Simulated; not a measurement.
**TaC under changes of volume**

One of the cells (10.985 Å³/atom); the others are scaled copies at fixed shape and fractional positions:

```
Ta C
1.0
     0.00000    2.22300    2.22300
     2.22300    0.00000    2.22300
     2.22300    2.22300    0.00000
Ta C
1 1
Direct
  0.00000 0.00000 0.00000
  0.50000 0.50000 0.50000
```

- Program: an electronic-structure code
- Functional: PBE
- Potentials or basis: all-electron LAPW, scalar-relativistic
- Cutoff: 358 eV (chosen from the basis error)
- Basis error allowed: 0.0005 eV/atom
- k mesh: 10 × 10 × 10
- Occupations: fermi-dirac, width 0.05 eV
- Spin: no spin polarisation

```tsv
volume (Å³/atom)	energy over the lowest point (meV/atom)	pressure (GPa)
10.326	78.84	31.0
10.546	?	?
10.766	18.17	13.9
10.985	4.30	6.5
11.205	0.00	-0.1
11.425	4.35	-6.1
11.645	16.50	-11.5
```

**Question.** What does the run at 10.546 Å³/atom give?

**Answer.** Energy over the lowest point 42.64 meV/atom; pressure 22.0 GPa.

Worked out: A Birch-Murnaghan fit of order 3 (a polynomial in V^(-2/3)) to the other rows has its minimum at 11.20 Å³/atom with B0 = V·E''(V) = 322 GPa and B' = 4.1. It gives 42.62 meV/atom at 10.546 Å³/atom, against the run's 42.64, and -dE/dV = 22.0 GPa, against 22.0.

Energies are extrapolated to zero smearing.

Cost: 6 timed runs behind this (PBE single point; inputs of 2 atoms) took 12 to 13 s of wall time each (median 12 s), on one thread of Arm Neoverse V2. Launch command: `dft run input.yaml --threads 1 --pin off --max-ram 2560MiB --backend cpu --events-out ev --progress --plain --runs-dir out`. The hosts were shared, so the times are rough. The program was a development build.
